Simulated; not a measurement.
# SiC (Moissanite 3C) (F-43m) in the unnamed code: notebook, part 2 of 2

unnamed code.

## 3. Single point, HSE06, 9.73 Å³/atom (volume scaled by 0.94)

Contents of input.yaml:

```yaml
crystal:
  lattice:
    - [0.0, 2.1345181309, 2.1345181309]
    - [2.1345181309, 0.0, 2.1345181309]
    - [2.1345181309, 2.1345181309, 0.0]
  atoms:
    - { symbol: Si, position: [0.0, 0.0, 0.0] }
    - { symbol: C, position: [0.75, 0.75, 0.75] }
hamiltonian:
  xc: hse06
  pseudopotentials: { kind: paw }
kpoints:
  mp_grid: { grid: [5, 5, 5] }
scf:
  occupations: { method: fermi_dirac, width: 0.05 }
output:
  forces: true
  stress: true
  eigenvalues: true
```

Potentials or basis: unnamed-code PAW.

The run is started by

```bash
> dft run input.yaml --threads 2 --pin off --max-ram 5632MiB --backend cpu --events-out ev --progress --plain --runs-dir out
```

Log:

```text
Warning: output.stress: scf.convergence.dr2_threshold = 1e-7 eV (the SCF's general default) is looser than the 2e-10 eV advised for a printed stress (1e-10 eV for each atom of the cell: 2). What an SCF threshold leaves in a stress goes as its square root, and in the free energy as the threshold itself, and one threshold admits the most on a small cell: of the crystals measured, under no hybrid functional and no lock of the moments, on runs that ended without the residual-converged pass, on stresses that held no estimate of that error, the worst erred by over 100 MPa in a component at 1e-7 eV an atom and by under 5 at 1e-10. Set scf.convergence.dr2_threshold to 2e-10 eV or tighter. The threshold is an SCF's pass mark: one that does not reach it within its budget of iterations ends unconverged, or closes short of it on a stop that the run arms, and scf.convergence.dr2_threshold's page says what that costs each kind of run
Warning: output.stress: scf.exx.energy_threshold = 1e-6 eV is looser than the 2e-8 eV advised for a stress under a hybrid functional (1e-8 eV for each atom of the cell: 2). Every SCF of the exchange loop can meet its threshold on dr2 while the loop round them stops early: no threshold on dr2 bounds what that leaves in the stress. Set scf.exx.energy_threshold to 2e-8 eV or tighter. The threshold is the loop's pass mark: a loop that does not reach it within its budget of cycles ends unconverged, and scf.exx.energy_threshold's page has the law
Warning: RAYON_NUM_THREADS=2 ignored (pool sized by the plan → 2); use --threads N
Engine: dft, aarch64-unknown-linux-gnu
Pseudopotentials: kind: paw
Pseudopotential: Si, paw, valence charge 4, recommended cutoff 420 eV (normal), Si.paw
Pseudopotential: C, paw, valence charge 4, recommended cutoff 420 eV (normal), C.paw
Functional definition: HSE06
  parameter a = 0.25
  parameter omega = 0.11/bohr
  exchange = pbe_x - a*pbe_x_sr(omega) + a*exact_x_sr(omega)
  correlation = pbe_c
Crystal: 2 atoms, lattice volume = 19.450 Å³
Basis set: ecut = 420 eV, 339 PW (Γ), exchange–correlation on 48×48×48 points (8 copies of the dense FFT grid, shifted against one another)
Bands: 8, of which v1, the nominal top of the filled ones, is band 4 counted from 1 (3 counted from 0)
Symmetry: 24 space group operations
Space group: F-43m (ITA 216), of the structure as read, at distance tolerance 2.7e-5 Å
k-points: 10 of 125 (time reversal used)
Non-local potential: Si, projectors of the file, l = 0: 2, l = 1: 2, l = 2: 2
Non-local potential: C, projectors of the file, l = 0: 2, l = 1: 2, l = 2: 1
PAW form: soft (Blöchl's): semilocal exchange-correlation on the pseudo side does not see the compensation charge
PAW frozen core: Si, regenerated for the run's functional, and the local potential with it (the file was generated under x = pbe(κ = 0.804, μ = 0.2195149727645171), c = pbe(β = 0.06672455060314922))
PAW frozen core: C, regenerated for the run's functional, and the local potential with it (the file was generated under x = pbe(κ = 0.804, μ = 0.2195149727645171), c = pbe(β = 0.06672455060314922))
PAW one-centre angular grid: Si, 110 points (default); XC on 64 Gauss nodes
PAW one-centre angular grid: C, 110 points (default); XC on 64 Gauss nodes
Initial density: superposition of atomic densities (neutral atoms: chi_scale 0, normalization atom), corrected by the library's trained network
Initial wavefunctions: pseudopotential atomic-orbital guess
Functional: x = pbe(κ = 0.804, μ = 0.2195149727645171), c = pbe(β = 0.06672455060314922), warm-up for x = pbe(κ = 0.804, μ = 0.2195149727645171) + 0.25 (exact − pbe) at short range (hse, ω = 0.20786987370883472 Å⁻¹), c = pbe(β = 0.06672455060314922); HSE06 as pw.x's `hse` composes it (authors' and Libxc's form: `xc: wpbeh`)
SCF iter   1: F=—  HF=-887.031279 eV  |F-HF|=—  |Δ(HF+E_count)|=         —  Δρ=1.18e-3  dr2=1.24e-4  ethr=1.77e-3  ⟨swp⟩=2.0  Hψ=537  notcnv=0
preconditioner: auto → none  [insulator: Δε(μ)=1.786 eV  Ē_g=14.628 eV  σ=0.050 eV  W_gap=1.00  n_scr=0 (ndim 8)  ℏωp=23.8 eV  f_vac=0.000  D(μ)=0.00/eV (n_scr^D=0)]
SCF iter   2: F=-887.031432 eV  HF=-887.031385 eV  |F-HF|=4.63e-5  |Δ(HF+E_count)|=   1.06e-4  Δρ=5.72e-4  dr2=1.81e-5  ethr=1.55e-6  ⟨swp⟩=3.1  Hψ=150  notcnv=0  defer=1
SCF 1 stopped early in 2 iterations: F = -887.031432 eV  dr2 = 1.81e-5
Initial density: handed on by an earlier stage of this run
Initial wavefunctions: those handed on with the density
Functional: x = pbe(κ = 0.804, μ = 0.2195149727645171) + 0.25 (exact − pbe) at short range (hse, ω = 0.20786987370883472 Å⁻¹), c = pbe(β = 0.06672455060314922); HSE06 as pw.x's `hse` composes it (authors' and Libxc's form: `xc: wpbeh`)
Exchange kernel: α = 0.2500, screened, ω = 0.2079 Å⁻¹, Wigner–Seitz truncation, v(0) = 1017.3128 eV·Å³, q-mesh 5×5×5, nearest image of the exchange supercell L = 15.09 Å, pair-density grid 12×12×12, without the augmentation charges, whose exchange is taken in its separable form by FFT convolution over the k-point mesh (sized by the pseudopotential files, 18×18×18 at the most), smooth part of the exact exchange by density-matrix convolution
Frozen-core exchange: fock
SCF iter   1: F=—  HF=-887.711993 eV  |F-HF|=—  |Δ(HF+E_count)|=         —  Δρ=5.67e-3  dr2=3.70e-3  ethr=2.26e-6  ⟨swp⟩=6.3  Hψ=408  notcnv=0
preconditioner: auto → none  [insulator: Δε(μ)=2.699 eV  Ē_g=16.619 eV  σ=0.050 eV  W_gap=1.00  n_scr=0 (ndim 8)  ℏωp=23.8 eV  f_vac=0.000  D(μ)=0.00/eV (n_scr^D=0)]
SCF iter   2: F=—  HF=-887.710588 eV  |F-HF|=—  |Δ(HF+E_count)|=   1.41e-3  Δρ=2.65e-3  dr2=8.23e-4  ethr=2.26e-6  ⟨swp⟩=3.0  Hψ=160  notcnv=0
SCF iter   3: F=—  HF=-887.712271 eV  |F-HF|=—  |Δ(HF+E_count)|=   1.68e-3  Δρ=6.14e-4  dr2=7.45e-5  ethr=2.26e-6  ⟨swp⟩=3.1  Hψ=157  notcnv=0
iter 4 solved again at ethr=5.91e-8 eV; its pass at ethr=8.31e-7 eV (dr2=4.73e-6 eV) is discarded
SCF iter   4: F=—  HF=-887.712250 eV  |F-HF|=—  |Δ(HF+E_count)|=   2.17e-5  Δρ=1.64e-4  dr2=6.80e-6  ethr=5.91e-8  ⟨swp⟩=2.4  Hψ=304  notcnv=0
SCF iter   5: F=-887.712263 eV  HF=-887.712263 eV  |F-HF|=4.66e-7  |Δ(HF+E_count)|=   1.35e-5  Δρ=8.12e-5  dr2=1.02e-6  ethr=5.91e-8  ⟨swp⟩=3.2  Hψ=145  notcnv=0
SCF 2 stopped early in 5 iterations: F = -887.712263 eV  dr2 = 1.02e-6
hybrid outer 1: dexx = +2.227e-3 eV, tail = 4.31e-6 eV
Exchange kernel: α = 0.2500, screened, ω = 0.2079 Å⁻¹, Wigner–Seitz truncation, v(0) = 1017.3128 eV·Å³, q-mesh 5×5×5, nearest image of the exchange supercell L = 15.09 Å, pair-density grid 12×12×12, without the augmentation charges, whose exchange is taken in its separable form by FFT convolution over the k-point mesh (sized by the pseudopotential files, 18×18×18 at the most), smooth part of the exact exchange by density-matrix convolution
Frozen-core exchange: fock
SCF iter   1: F=—  HF=-887.712256 eV  |F-HF|=—  |Δ(HF+E_count)|=         —  Δρ=2.49e-5  dr2=7.22e-8  ethr=2.69e-7  ⟨swp⟩=4.8  Hψ=224  notcnv=0
preconditioner: auto → none  [insulator: Δε(μ)=2.728 eV  Ē_g=16.622 eV  σ=0.050 eV  W_gap=1.00  n_scr=0 (ndim 8)  ℏωp=23.8 eV  f_vac=0.000  D(μ)=0.00/eV (n_scr^D=0)]
SCF iter   2: F=-887.712256 eV  HF=-887.712256 eV  |F-HF|=1.93e-10  |Δ(HF+E_count)|=   4.70e-9  Δρ=7.47e-6  dr2=8.36e-9  ethr=8.58e-10  ⟨swp⟩=3.2  Hψ=152  notcnv=0
SCF 3 converged in 2 iterations: F = -887.712256 eV  dr2 = 8.36e-9
  Residual-converged pass: ⟨swp⟩=3.2  Hψ=154  notcnv=0  max |occ|·‖R‖ = 2.1e-6 eV (tolerance 2.4e-6 eV)  dr2=8.27e-9  dr2_onsite=2.67e-10  max |Δocc| = 8.1e-21
hybrid outer 2: dexx = +3.154e-8 eV, tail = 1.78e-8 eV, Δε = 1.25e-3 eV (about 1.10e-4 eV left of the loop's levels)
hybrid SCF converged: 2 outer / 7 inner (+2 warm-up), last move |dexx| = 3.15e-8 eV, tail = 1.78e-8 eV
Stability not checked: this state was not tested for a lower state beside it, because the functional holds exact exchange (a hybrid, or Hartree-Fock), whose exchange loop this test does not read (fock_operator; see scf.lower_state_search)
Free energy (F): -887.712256 eV
Frozen-core exchange: fock
Harris-Foulkes:  -887.712256 eV  (|F-HF|=1.93e-10)
Internal energy: -887.712256 eV  (E = F + TS)
E sigma→0 (E₀):  -887.712256 eV
Fermi energy:    11.006621 eV
--- Per-component energies (eV) ---
  E_band       = 24.104180
  E_kinetic    = 139.386327
  E_local      = -99.842232  (includes V_loc(G=0)·N_el)
  E_nonlocal   = 51.426666
  E_hartree    = 31.671788
  E_xc         = -86.618176
  E_vxc        = -89.499194  (∫ρ·V_xc dr)
  E_exx        = -15.512746  (= α·E_x^exact, valence–valence)
  E_paw        = -617.429087  (= ΣΔE_a)
  E_vpaw       = -9.684909  (= ΣTr[D̂ρ^β])
  E_aug_tail   = 0.000015  (compensation charges beyond the density's cutoff)
  E_ewald      = -290.718475
  E_core_change = -0.076335  (= ΣΔE_core)
  E_smearing   = -0.000000  (= −TS)
  E_closure    = -0.000001  (closes the sum)
  Σ components = -887.712256   (vs F -887.712256, Δ=1.14e-13)
--- Forces (eV/Å), atoms counted from 1 ---
  atom   1  Si    -0.00000000     0.00000000    -0.00000000
  atom   2  C      0.00000000     0.00000000     0.00000000
  max |Σ_I F_I| component: 4.07e-16 eV/Å
--- Stress (GPa, compression-positive) ---
       14.552963       0.000000       0.000000
        0.000000      14.552963       0.000000
        0.000000       0.000000      14.552963
  P = ⅓ Tr σ = 14.5530 GPa (145.530 kbar)
--- Band table (eV; the first three rows and the last of 10) ---
  k-point 0: bands = ["-7.8325", "9.6603", "9.6603", "9.6603", "17.9598", "18.7354", "18.7354", "18.7354"]
  k-point 1: bands = ["-6.9513", "6.1755", "9.1765", "9.1765", "17.6971", "19.3796", "19.3796", "20.5480"]
  k-point 2: bands = ["-4.5810", "1.1608", "8.5785", "8.5785", "16.9990", "18.6209", "18.6209", "21.6169"]
  k-point 9: bands = ["-2.7200", "2.1394", "4.1616", "5.7483", "15.7872", "19.6436", "20.4485", "24.2331"]
```

Run time: 3.9 s. Hardware: 2 threads of Arm Neoverse V1, shared host; peak memory 0.44 GiB.

What came out:

```
Free energy            : -887.7123 eV
Pressure               : 14.6 GPa
Band gap on the k mesh : 2.73 eV, indirect (least direct gap 6.11 eV)
```

Caveat: the k mesh is coarse (spacing up to 0.51 Å⁻¹), so the values aren't converged, least of all with exact exchange; odd divisions of the mesh miss points on the zone boundary, where band edges often lie, so the gap on the mesh can be too wide; the PAW data sets come from PBE, with cores solved anew for the run's functional, which leaves a small shift of forces and pressure; the thresholds are loose for stress.

## 4. Single point, HSE06, 9.93 Å³/atom (volume scaled by 0.96)

input.yaml: that of step 3 with these lines changed.

```diff
@@ -2,5 +2,5 @@
   lattice:
-    - [0.0, 2.1345181309, 2.1345181309]
-    - [2.1345181309, 0.0, 2.1345181309]
-    - [2.1345181309, 2.1345181309, 0.0]
+    - [0.0, 2.149550444, 2.149550444]
+    - [2.149550444, 0.0, 2.149550444]
+    - [2.149550444, 2.149550444, 0.0]
   atoms:
```

The run is started by

```bash
> dft run input.yaml --threads 2 --pin off --max-ram 5632MiB --backend cpu --events-out ev --progress --plain --runs-dir out
```

It took 3.9 s on 2 threads of Arm Neoverse V1, shared host; peak memory 0.44 GiB.

It converged, with:

| Property | Result |
| --- | --- |
| Free energy | -887.7422 eV |
| Pressure | 8.7 GPa |
| Band gap on the k mesh | 2.73 eV, indirect (least direct gap 6.07 eV) |

Caveat: the k mesh is coarse (spacing up to 0.51 Å⁻¹), so the values aren't converged, least of all with exact exchange; odd divisions of the mesh miss points on the zone boundary, where band edges often lie, so the gap on the mesh can be too wide; the PAW data sets come from PBE, with cores solved anew for the run's functional, which leaves a small shift of forces and pressure; the thresholds are loose for stress.

## 5. Single point, HSE06, 10.14 Å³/atom (volume scaled by 0.98)

input.yaml: that of step 4 with these lines changed.

```diff
@@ -2,5 +2,5 @@
   lattice:
-    - [0.0, 2.149550444, 2.149550444]
-    - [2.149550444, 0.0, 2.149550444]
-    - [2.149550444, 2.149550444, 0.0]
+    - [0.0, 2.1643753983, 2.1643753983]
+    - [2.1643753983, 0.0, 2.1643753983]
+    - [2.1643753983, 2.1643753983, 0.0]
   atoms:
@@ -19 +19,5 @@
   eigenvalues: true
+  write_density: true
+  write_potential: true
+  elf: true
+  volumetric_format: npy
```

The run is started by

```bash
> dft run input.yaml --threads 2 --pin off --max-ram 5632MiB --backend cpu --events-out ev --progress --plain --runs-dir out
```

Run time: 3.9 s. Hardware: 2 threads of Arm Neoverse V1, shared host; peak memory 0.44 GiB.

The run converged. Its results:

| Quantity | Value |
| --- | --- |
| Free energy | -887.7580 eV |
| Pressure | 3.5 GPa |
| Band gap on the k mesh | 2.73 eV, indirect (least direct gap 6.03 eV) |

Caveat: the k mesh is coarse (spacing up to 0.50 Å⁻¹), so the values aren't converged, least of all with exact exchange; odd divisions of the mesh miss points on the zone boundary, where band edges often lie, so the gap on the mesh can be too wide; the PAW data sets come from PBE, with cores solved anew for the run's functional, which leaves a small shift of forces and pressure; the thresholds are loose for stress.

## 6. Single point, HSE06, 10.35 Å³/atom

Contents of input.yaml:

```yaml
crystal:
  lattice:
    - [0.0, 2.179, 2.179]
    - [2.179, 0.0, 2.179]
    - [2.179, 2.179, 0.0]
  atoms:
    - { symbol: Si, position: [0.0, 0.0, 0.0] }
    - { symbol: C, position: [0.75, 0.75, 0.75] }
hamiltonian:
  xc: hse06
  pseudopotentials: { kind: paw }
kpoints:
  mp_grid: { grid: [5, 5, 5] }
scf:
  occupations: { method: fermi_dirac, width: 0.05 }
output:
  forces: true
  stress: true
  eigenvalues: true
```

Potentials or basis: unnamed-code PAW.

The run is started by

```bash
> dft run input.yaml --threads 2 --pin off --max-ram 5632MiB --backend cpu --events-out ev --progress --plain --runs-dir out
```

Wall time 4 s (2 threads of Arm Neoverse V1, shared host); peak memory 0.44 GiB.

It converged, with:

- Free energy: -887.7606 eV
- Pressure: -1.3 GPa
- Band gap on the k mesh: 2.73 eV, indirect (least direct gap 5.99 eV)

Caveat: the k mesh is coarse (spacing up to 0.50 Å⁻¹), so the values aren't converged, least of all with exact exchange; odd divisions of the mesh miss points on the zone boundary, where band edges often lie, so the gap on the mesh can be too wide; the PAW data sets come from PBE, with cores solved anew for the run's functional, which leaves a small shift of forces and pressure; the thresholds are loose for stress.

## 7. Single point, HSE06, 10.55 Å³/atom (volume scaled by 1.02)

input.yaml: that of step 6 with these lines changed.

```diff
@@ -2,5 +2,5 @@
   lattice:
-    - [0.0, 2.179, 2.179]
-    - [2.179, 0.0, 2.179]
-    - [2.179, 2.179, 0.0]
+    - [0.0, 2.1934308841, 2.1934308841]
+    - [2.1934308841, 0.0, 2.1934308841]
+    - [2.1934308841, 2.1934308841, 0.0]
   atoms:
@@ -19 +19,5 @@
   eigenvalues: true
+  write_density: true
+  write_potential: true
+  elf: true
+  volumetric_format: npy
```

The run is started by

```bash
> dft run input.yaml --threads 2 --pin off --max-ram 5632MiB --backend cpu --events-out ev --progress --plain --runs-dir out
```

Run time: 4.3 s. Hardware: 2 threads of Arm Neoverse V1, shared host; peak memory 0.46 GiB.

The run converged. Its results:

| Property | Result |
| --- | --- |
| Free energy | -887.7515 eV |
| Pressure | -5.7 GPa |
| Band gap on the k mesh | 2.73 eV, indirect (least direct gap 5.95 eV) |

Caveat: the k mesh is coarse (spacing up to 0.50 Å⁻¹), so the values aren't converged, least of all with exact exchange; odd divisions of the mesh miss points on the zone boundary, where band edges often lie, so the gap on the mesh can be too wide; the PAW data sets come from PBE, with cores solved anew for the run's functional, which leaves a small shift of forces and pressure; the thresholds are loose for stress.

## 8. Single point, HSE06, 10.76 Å³/atom (volume scaled by 1.04)

Contents of input.yaml:

```yaml
crystal:
  lattice:
    - [0.0, 2.2076743409, 2.2076743409]
    - [2.2076743409, 0.0, 2.2076743409]
    - [2.2076743409, 2.2076743409, 0.0]
  atoms:
    - { symbol: Si, position: [0.0, 0.0, 0.0] }
    - { symbol: C, position: [0.75, 0.75, 0.75] }
hamiltonian:
  xc: hse06
  pseudopotentials: { kind: paw }
kpoints:
  mp_grid: { grid: [5, 5, 5] }
scf:
  occupations: { method: fermi_dirac, width: 0.05 }
output:
  forces: true
  stress: true
  eigenvalues: true
```

The run is started by

```bash
> dft run input.yaml --threads 2 --pin off --max-ram 5632MiB --backend cpu --events-out ev --progress --plain --runs-dir out
```

It took 4.8 s on 2 threads of Arm Neoverse V1, shared host; peak memory 0.46 GiB.

The run converged. Its results:

* Free energy: -887.7315 eV
* Pressure: -9.6 GPa
* Band gap on the k mesh: 2.73 eV, indirect (least direct gap 5.92 eV)

Caveat: the k mesh is coarse (spacing up to 0.49 Å⁻¹), so the values aren't converged, least of all with exact exchange; odd divisions of the mesh miss points on the zone boundary, where band edges often lie, so the gap on the mesh can be too wide; the PAW data sets come from PBE, with cores solved anew for the run's functional, which leaves a small shift of forces and pressure; the thresholds are loose for stress.

## 9. Single point, HSE06, 10.97 Å³/atom (volume scaled by 1.06)

input.yaml: that of step 8 with these lines changed.

```diff
@@ -2,5 +2,5 @@
   lattice:
-    - [0.0, 2.2076743409, 2.2076743409]
-    - [2.2076743409, 0.0, 2.2076743409]
-    - [2.2076743409, 2.2076743409, 0.0]
+    - [0.0, 2.2217363401, 2.2217363401]
+    - [2.2217363401, 0.0, 2.2217363401]
+    - [2.2217363401, 2.2217363401, 0.0]
   atoms:
```

Potentials or basis: unnamed-code PAW.

The run is started by

```bash
> dft run input.yaml --threads 2 --pin off --max-ram 5632MiB --backend cpu --events-out ev --progress --plain --runs-dir out
```

It took 5 s on 2 threads of Arm Neoverse V1, shared host; peak memory 0.49 GiB.

Results (log left out):

```yaml
Free_energy: -887.7022 eV
Pressure: -13.2 GPa
Band_gap_on_the_k_mesh: 2.73 eV, indirect (least direct gap 5.88 eV)
```

Caveat: the k mesh is coarse (spacing up to 0.49 Å⁻¹), so the values aren't converged, least of all with exact exchange; odd divisions of the mesh miss points on the zone boundary, where band edges often lie, so the gap on the mesh can be too wide; the PAW data sets come from PBE, with cores solved anew for the run's functional, which leaves a small shift of forces and pressure; the thresholds are loose for stress.

## 10. Equation of state, HSE06

This step only gathers the single runs of the series.

What came out:

* Equilibrium volume: 10.29 Å³/atom
* Bulk modulus: 233 GPa
* Pressure derivative of the bulk modulus: 3.9 (rough: it moves with the points fitted)

Energy against volume, from the lowest point:
| volume (Å³/atom) | energy (meV/atom) |
| --- | --- |
| 9.725 | 24.17 |
| 9.932 | 9.20 |
| 10.139 | 1.29 |
| 10.346 | 0.00 |
| 10.553 | 4.56 |
| 10.760 | 14.52 |
| 10.967 | 29.22 |

Caveat: the k mesh is coarse (spacing up to 0.50 Å⁻¹), so the values aren't converged, least of all with exact exchange; the PAW data sets were made with another functional, which shifts forces and pressure a little.

## 11. How close it comes

Step 2. Against the measured gap of SiC, 2.4 eV (indirect; quoted in “Insight into the structural, elastic and electronic properties of a new orthorhombic 6O-SiC polytype”, 2020, pmc:7200658), the calculated 2.23 eV is off by -0.17 eV. The value is that of HSE06, without temperature or zero-point motion.
